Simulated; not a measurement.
BCl3 on a (100) slab of Si$_{3}$N$_{4}$ (P6_3/m (No. 176)), 10 planes, outer planes Si (top) and Si (bottom), its top face closed with OH (H on the anions), its bottom face closed with OH (H on the anions), 1 a cell of 44.4 Å², relaxed and still whole (its atoms last):

```yaml
crystal:
  lattice:
    - [5.82262, 0.00000, 0.00000]
    - [0.00000, 7.61924, 0.00000]
    - [0.00000, 0.00000, 27.87657]
  atoms:
    - { symbol: Si, position: [0.37500, 0.52904, 0.36797] }
    - { symbol: Si, position: [0.87500, 0.52904, 0.36797] }
    - { symbol: N, position: [0.12500, 0.00000, 0.38523] }
    - { symbol: N, position: [0.62500, 0.00000, 0.38523] }
    - { symbol: N, position: [0.12500, 0.63509, 0.38603] }
    - { symbol: N, position: [0.62500, 0.63509, 0.38603] }
    - { symbol: N, position: [0.37500, 0.32009, 0.39310] }
    - { symbol: N, position: [0.87500, 0.32009, 0.39310] }
    - { symbol: Si, position: [0.12500, 0.20984, 0.40917] }
    - { symbol: Si, position: [0.62500, 0.20984, 0.40917] }
    - { symbol: Si, position: [0.12500, 0.81920, 0.42292] }
    - { symbol: Si, position: [0.62500, 0.81920, 0.42292] }
    - { symbol: N, position: [0.37500, 0.81500, 0.45705] }
    - { symbol: N, position: [0.87500, 0.81500, 0.45705] }
    - { symbol: N, position: [0.12079, 0.19059, 0.47136] }
    - { symbol: N, position: [0.62052, 0.19081, 0.47137] }
    - { symbol: Si, position: [0.37106, 0.18153, 0.50567] }
    - { symbol: Si, position: [0.87118, 0.18159, 0.50554] }
    - { symbol: Si, position: [0.37405, 0.78795, 0.51922] }
    - { symbol: Si, position: [0.87398, 0.78780, 0.51916] }
    - { symbol: N, position: [0.12388, 0.67736, 0.53599] }
    - { symbol: N, position: [0.62387, 0.67727, 0.53621] }
    - { symbol: N, position: [0.37164, 0.36228, 0.54428] }
    - { symbol: N, position: [0.87198, 0.36198, 0.54423] }
    - { symbol: N, position: [0.37417, 0.99779, 0.54130] }
    - { symbol: N, position: [0.87424, 0.99781, 0.54105] }
    - { symbol: Si, position: [0.12210, 0.46858, 0.56073] }
    - { symbol: Si, position: [0.62236, 0.46799, 0.56067] }
    - { symbol: O, position: [0.36097, 0.51702, 0.30851] }
    - { symbol: O, position: [0.86100, 0.51697, 0.30851] }
    - { symbol: H, position: [0.51116, 0.50575, 0.29316] }
    - { symbol: H, position: [0.01121, 0.50575, 0.29316] }
    - { symbol: H, position: [0.23133, 0.98505, 0.35650] }
    - { symbol: H, position: [0.73146, 0.98509, 0.35651] }
    - { symbol: H, position: [0.34739, 0.01625, 0.57698] }
    - { symbol: H, position: [0.84466, 0.01552, 0.57661] }
    - { symbol: O, position: [0.13307, 0.48498, 0.62034] }
    - { symbol: O, position: [0.63654, 0.48028, 0.62039] }
    - { symbol: H, position: [0.98143, 0.49396, 0.63519] }
    - { symbol: H, position: [0.48725, 0.49839, 0.63560] }
    - { symbol: B, position: [0.63100, 0.07889, 0.68614] }
    - { symbol: Cl, position: [0.34483, 0.11465, 0.67066] }
    - { symbol: Cl, position: [0.77139, 0.22231, 0.72512] }
    - { symbol: Cl, position: [0.77599, 0.89618, 0.66297] }
```

Computed with DFT PBE+D3(BJ), scalar-relativistic, plane waves, PAW. Plane waves to 420 eV, a k mesh through Γ of 3×2×1 on the computed 44-atom cell and Gaussian smearing (0.05 eV); no spin polarisation. A dipole correction removes the field between periodic images along c.

It binds with 0.50 eV a molecule against the clean slab and the free molecule (no zero-point or thermal terms); its shortest contact is Cl–H 2.60 Å. Take first-order desorption with no barrier to adsorption, no reaction on the face and an assumed prefactor of 10^13 s⁻¹.

(1) How long does a molecule stay at 473 K?

(2) Where does its peak lie in a desorption experiment heated at 5 K/s?

(3) Is this physisorption or chemisorption?

Results:

(1) τ = ν⁻¹·exp(E/k_BT) with k_BT = 0.0408 eV: E/k_BT = 12.3, so τ ≈ 2×10^-8 s. At about one hit a site a second (10⁻⁶ mbar) the coverage is near τ × 1 s⁻¹, so a layer needs roughly 5×10^1 mbar.

(2) The peak obeys E/(k_B·T_p²) = (ν/β)·exp(−E/k_BT_p). Solving gives T_p ≈ 192 K (E/k_BT_p = 30.2). An error of 0.1 eV in E moves it by about 38 K, and larger molecules have larger prefactors, which lowers it.

(3) The tightest contact, Cl–Si 4.13 Å, is 1.94 times the sum of covalent radii, and deformation and lateral interaction add up to -0.10 eV; about 0.02 e cross the plane between them. This is physisorption.

Wall time of the runs, where recorded: PBE+D3(BJ) single point (3 runs, 4 to 44 atoms), 1.3 to 10 s each; PBE+D3(BJ) cell relaxation (14 atoms), 38 s; PBE+D3(BJ) relaxation (4 runs, 4 to 44 atoms), 14 s to 14 min each. They ran on 4 threads of various AMD EPYC, Arm Neoverse and Intel Xeon processors. Launch command of the longest: `dft run input.yaml --threads 4 --pin off --max-ram 10240MiB --backend cpu --events-out ev --progress --plain --runs-dir out`. This isn't a like-for-like benchmark. The hosts were shared with other jobs. The program was a development build.
